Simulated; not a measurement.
# Response of TlBr to small distortions

```
Tl Br
1.0
     3.97000    0.00000    0.00000
     0.00000    3.97000    0.00000
     0.00000    0.00000    3.97000
Tl Br
1 1
Direct
  0.00000 0.00000 0.00000
  0.50000 0.50000 0.50000
```

Atom numbers follow the list: Tl1, Br2.

The cell is COD entry 9008793, as deposited and not checked against the literature; nothing was relaxed. It is an old determination, and later ones may differ.

Spin–orbit coupling is left out, though it moves levels of the heavy atoms by tenths of an eV or more.

The calculation used DFT, PBE, all-electron LAPW, scalar-relativistic.

Settings: a Γ-centred 8×8×8 k mesh, Fermi–Dirac smearing of 0.03 eV, basis error target 1 meV/atom, no spin polarisation.

The unchanged cell is at 1.43 GPa.

x, y and z are the Cartesian axes of the cell as listed; fractional coordinates follow a strain, and an engineering shear is twice the off-diagonal strain component.

With z strained by -1 % at fixed volume: energy change under 1 meV/atom; stress change (xx, yy, zz, yz, xz, xy) -0.13, -0.13, 0.25, 0.00, 0.00, 0.00 GPa, compression positive; gap on the k mesh 1.84 → 1.76 eV.

(1) With this change (z strained by +2 % at fixed volume), what becomes of the energy and stress and gap?

(2) With this change (atom 2 (Br) moved by (0.0000, 0.0000, 0.0300) Å), what becomes of the energy and stress and gap?

Answers

(1) Energy change +1 meV/atom; stress change (xx, yy, zz, yz, xz, xy) 0.24, 0.24, -0.49, 0.00, 0.00, 0.00 GPa, compression positive; gap on the k mesh 1.84 → 1.72 eV.

(2) Energy change under 1 meV/atom; stress change (xx, yy, zz, yz, xz, xy) 0.00, 0.00, 0.01, 0.00, 0.00, 0.00 GPa, compression positive; gap on the k mesh 1.84 → 1.84 eV.

Cost: 4 timed runs behind this (inputs of 2 atoms) took 15 to 37 s of wall time each, on one thread (processor not recorded). The program was a development build.
